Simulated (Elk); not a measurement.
An Elk run on DyGa2 with settings drawn from a wide range, so not all are converged; totals and levels move with the basis, and no second program has checked them. These are results of DFT, Wu-Cohen GGA, all-electron APW+lo, Dirac cores, scalar-relativistic bands in Elk 11.2.3 with local patches, not measurements. Elk's input is in atomic units.

Command: `OMP_NUM_THREADS=1 elk` The run took 0.01 s on 1 thread of Intel(R) Xeon(R) Platinum 8488C (Sapphire Rapids) (shared host), peak memory 0.03 GiB.

```
tasks
  0
  110
  115
  15
  21

xctype
  26

rgkmax
  7

gmaxvr
  16

lmaxapw
  6

lmaxo
  5

lmaxi
  3

nrmtscf
  2.5

nempty
  4

epspot
  1e-05

epsengy
  1e-05

maxscl
  60

swidth
  0.001

stype
  3

lradstp
  4

mixtype
  1

hmaxvr
  6

reducebf
  0.5

spinpol
  .true.

tforce
  .true.

sppath
  './'

avec
  7.88170362757 0.00000000000 0.00000000000
  -3.94085181378 6.82575556660 0.00000000000
  0.00000000000 0.00000000000 7.63205690634

atoms
  2
  'Dy.in'
  1
  0.000000000000 0.000000000000 0.000000000000   0.000 0.000 -1.000
  'Ga.in'
  2
  0.333333333300 0.666666666700 0.500000000000   0.000 0.000 0.000
  0.666666666700 0.333333333300 0.500000000000   0.000 0.000 0.000

ngridk
  5 5 4

plot1d
  9 30
  0.0000000000 0.0000000000 0.0000000000
  0.5000000000 0.0000000000 0.0000000000
  0.3333333333 0.3333333333 0.0000000000
  0.0000000000 0.0000000000 0.0000000000
  0.0000000000 0.0000000000 0.5000000000
  0.5000000000 0.0000000000 0.5000000000
  0.3333333333 0.3333333333 0.5000000000
  0.0000000000 0.0000000000 0.5000000000
  0.5000000000 0.0000000000 0.5000000000
```

Muffin-tin radii in the species files: Dy 2.20, Ga 1.89 bohr.

The cell comes from COD entry 1524506, which wasn't checked; take it as a given geometry. The listed cell was then made from it by scaling, straining or moving an atom.

What does the run give?

It refused before any iteration.
```
Error(init0): requested spin-polarised run with spin-unpolarised
 exchange-correlation functional
```
